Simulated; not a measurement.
A plane-wave DFT run (scalar-relativistic PAW potentials unless the input names others): input and command.

```yaml
crystal:
  lattice:
    - [4.3324638949, 0.0, 0.0]
    - [-2.1662319475, 3.752023794, 0.0]
    - [0.0, 0.0, 6.8032992847]
  atoms:
    - { symbol: In, position: [0.6666666667, 0.3333333333, 0.4967155906] }
    - { symbol: In, position: [0.3333333333, 0.6666666667, -0.0032844094] }
    - { symbol: P, position: [0.6666666667, 0.3333333333, 0.8782854094] }
    - { symbol: P, position: [0.3333333333, 0.6666666667, 0.3782854094] }
basis:
  ecutwfc: 420
kpoints:
  mp_grid: { grid: [12, 12, 6] }
hamiltonian:
  xc: pbe
  hubbard: { sites: [{ species: P, l: p, u_eff: -5.0 }] }
scf:
  occupations: { method: gaussian, width: 0.02 }
  max_iter: 75
output:
  forces: true
  eigenvalues: true
  stress: true
```

```bash
dft run input.yaml --threads 1 --pin off --max-ram 2560MiB --backend cpu --events-out ev --progress --plain --runs-dir out
```

Abridged log:
```
In: projections on atomic orbitals take those of the free atom [Kr] 4d10 5s2 5p1, of charge +0.00 (hamiltonian.pseudopotentials.projection_atoms); the dataset's partial waves leave at most 3.8e-6 of an orbital's norm unspanned inside its sphere
P: projections on atomic orbitals take those of the free atom [Ne] 3s2 3p3, of charge +0.00 (hamiltonian.pseudopotentials.projection_atoms); the dataset's partial waves leave at most 1.0e-7 of an orbital's norm unspanned inside its sphere
Pseudopotentials: kind: paw
Pseudopotential: In, paw, valence charge 13, recommended cutoff 420 eV (normal)
Pseudopotential: P, paw, valence charge 5, recommended cutoff 420 eV (normal)
Functional definition: PBE
Crystal: 4 atoms, lattice volume = 110.591 Å³
Basis set: ecut = 420 eV, 2189 PW (Γ), exchange–correlation on 60×60×96 points (8 copies of the dense FFT grid, shifted against one another)
Bands: 22, of which v1, the nominal top of the filled ones, is band 18 counted from 1 (17 counted from 0)
Symmetry: 12 space group operations
Space group: P63mc (ITA 186), of the structure as read, at distance tolerance 4.8e-5 Å
k-points: 76 of 864 (time reversal used)
Initial density: superposition of atomic densities (chi_scale 0.1, normalization cell, long waves of neutral atoms under a Hubbard term (reshape's long-wave potential 0.00 eV rms, cloud 2.49 Å wide))
Initial wavefunctions: pseudopotential atomic-orbital guess
Functional: x = pbe(κ = 0.804, μ = 0.21951497), c = pbe(β = 0.06672455)
SCF iter   1: F=—  HF=-12715.822557 eV  |F-HF|=—  |Δ(HF+E_count)|=         —  Δρ=3.20e-2  dr2=1.65e0  ethr=3.10e-3  ⟨swp⟩=6.4  Hψ=8682  notcnv=0
SCF iter   2: F=—  HF=-12715.032597 eV  |F-HF|=—  |Δ(HF+E_count)|=   7.90e-1  Δρ=1.60e-2  dr2=2.29e-1  ethr=3.10e-3  ⟨swp⟩=2.1  Hψ=2923  notcnv=0
SCF iter   3: F=—  HF=-12714.996155 eV  |F-HF|=—  |Δ(HF+E_count)|=   3.64e-2  Δρ=6.56e-3  dr2=4.78e-2  ethr=6.36e-4  ⟨swp⟩=2.0  Hψ=1934  notcnv=0
SCF iter   4: F=—  HF=-12714.995974 eV  |F-HF|=—  |Δ(HF+E_count)|=   1.82e-4  Δρ=8.33e-4  dr2=1.65e-3  ethr=1.33e-4  ⟨swp⟩=2.2  Hψ=2319  notcnv=0
SCF iter   5: F=—  HF=-12714.997705 eV  |F-HF|=—  |Δ(HF+E_count)|=   1.73e-3  Δρ=3.89e-4  dr2=1.91e-4  ethr=4.59e-6  ⟨swp⟩=3.3  Hψ=3674  notcnv=0
SCF iter   6: F=—  HF=-12714.998022 eV  |F-HF|=—  |Δ(HF+E_count)|=   3.17e-4  Δρ=9.74e-5  dr2=1.10e-5  ethr=5.32e-7  ⟨swp⟩=2.0  Hψ=3283  notcnv=0
SCF iter   7: F=—  HF=-12714.998039 eV  |F-HF|=—  |Δ(HF+E_count)|=   1.73e-5  Δρ=1.67e-5  dr2=4.29e-7  ethr=3.06e-8  ⟨swp⟩=2.3  Hψ=3075  notcnv=0
SCF iter   8: F=-12714.998041 eV  HF=-12714.998041 eV  |F-HF|=2.64e-8  |Δ(HF+E_count)|=   1.73e-6  Δρ=3.75e-6  dr2=1.94e-8  ethr=2.78e-10  ⟨swp⟩=8.1  Hψ=8767  notcnv=0
SCF 1 converged in 8 iterations: F = -12714.998041 eV  dr2 = 1.94e-8
SCF converged after 8 iterations
Free energy (F): -12714.998041 eV
Harris-Foulkes:  -12714.998041 eV  (|F-HF|=2.64e-8)
Internal energy: -12714.998041 eV  (E = F + TS)
E sigma→0 (E₀):  -12714.998041 eV
Entropy (-TS):   -0.000001 eV ( 0.000 meV/atom)
Fermi energy:    6.278466 eV
--- Forces (eV/Å), atoms counted from 1 ---
  atom   1  In     0.00000000     0.00000000     0.00234717
  atom   2  In     0.00000000     0.00000000     0.00234717
  atom   3  P      0.00000000     0.00000000    -0.00239181
  atom   4  P      0.00000000     0.00000000    -0.00239181
--- Stress (GPa, compression-positive) ---
       -2.625342       0.000000       0.000000
        0.000000      -2.625342       0.000000
        0.000000       0.000000       0.931025
  P = ⅓ Tr σ = -1.4399 GPa (-14.399 kbar)
Occupation matrices written to <dir>
```

Question: Find the fault.

Answer: The fault is an enormous or negative U (hamiltonian.hubbard: not typed → {"sites": [{"species": "P", "l": "p", "u_eff": -5.0}]}, the first being the value of the sound run). Setting it back cures it. The run converged all the same, with an energy at zero smearing 1.8 eV/atom below the reference's (the Hamiltonian itself differs), pressure -1.44 GPa, largest force 0.002 eV/Å, gap on the mesh 0.09 eV, so convergence alone doesn't show that an input is right. A reference run on usual settings, whose relaxation ended at this geometry, converged, and the end of its own relaxation has pressure -2.32 GPa, largest force 0.000 eV/Å, gap on the mesh 0.23 eV (its cell was held, or driven to that pressure on purpose).

It took 24 s on 1 thread of Intel(R) Xeon(R) Platinum 8259CL CPU @ 2.50GHz (Skylake/Cascade Lake) (shared host), peak memory 0.55 GiB.